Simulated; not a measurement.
ZrO2:

```
CELL_PARAMETERS angstrom
5.14870 0.00000 0.00000
0.00000 5.20230 0.00000
-0.84776 0.00000 5.25516
ATOMIC_POSITIONS crystal
Zr 0.27620 0.46030 0.70900
Zr 0.72380 0.96030 0.79100
Zr 0.72380 0.53970 0.29100
Zr 0.27620 0.03970 0.20900
O 0.06940 0.16850 0.84630
O 0.93060 0.66850 0.65370
O 0.93060 0.83150 0.15370
O 0.06940 0.33150 0.34630
O 0.44900 0.74410 0.97920
O 0.55100 0.24410 0.52080
O 0.55100 0.25590 0.02080
O 0.44900 0.75590 0.47920
```

- Program: an electronic-structure code
- Task: relaxation of cell and atoms
- Functional: PBE
- Potentials or basis: built-in PAW
- Cutoff: 420 eV (not typed: the program's choice for these potentials)
- k mesh: 5 × 5 × 5
- Occupations: fermi-dirac, width 0.05 eV
- Spin: no spin polarisation
- Hubbard terms: Zr d U = 6.2 eV

At the start: volume 11.73 Å³/atom.

**Question.** Where does the relaxation end?

**Answer.** It ends after 11 steps and the volume is 12.46 Å³/atom (+6.2 %); space group P2_1/c (No. 14, to 0.05 Å).

The path:
| step | energy change (eV) | largest force (eV/Å) | volume (Å³) |
| --- | --- | --- | --- |
| 1 | 0.0000 | 0.2627 | 140.76 |
| 2 | -0.2473 | 0.3453 | 150.85 |
| 3 | -0.2857 | 0.1600 | 149.16 |
| 4 | -0.2920 | 0.0916 | 148.85 |
| 5 | -0.2957 | 0.0653 | 148.89 |
| 6 | -0.2990 | 0.0262 | 149.19 |
| 7 | -0.2998 | 0.0138 | 149.15 |
| 8 | -0.2999 | 0.0006 | 149.15 |
| 9 | -0.3469 | 0.0036 | 149.15 |
| 10 | -0.3461 | 0.0108 | 149.55 |
| 11 | -0.3478 | 0.0106 | 149.55 |

Final structure:
```
Zr O
1.0
     5.28442    0.00000   -0.00043
     0.00000    5.26665    0.00000
    -0.87055    0.00000    5.37345
Zr O
4 8
Cartesian
  0.8240 2.4418 3.7971
  3.1546 5.0751 4.2626
  3.5899 2.8248 1.5759
  1.2593 0.1915 1.1104
  -0.4137 0.9658 4.6290
  4.3923 3.5991 3.4308
  4.8276 4.3008 0.7441
  0.0215 1.6675 1.9422
  1.5462 3.9252 5.2550
  2.4324 1.2919 2.8047
  2.8677 1.3414 0.1180
  1.9815 3.9747 2.5683
```

Caveat: the plane-wave basis is chosen anew once the cell has moved, so the energies of steps on either side of that aren't comparable; the pressure holds a Pulay correction of +0.6 GPa for the finite cutoff.

Time and hardware: the PBE+U cell relaxation behind this (12 atoms in its input) took 73 s of wall time on 4 threads of Arm Neoverse V2, with a peak memory of 0.88 GiB. Command: `dft run input.yaml --threads 4 --pin off --max-ram 11264MiB --backend cpu --events-out ev --progress --plain --runs-dir out`. The host was shared, so the time is rough. The program was a development build.
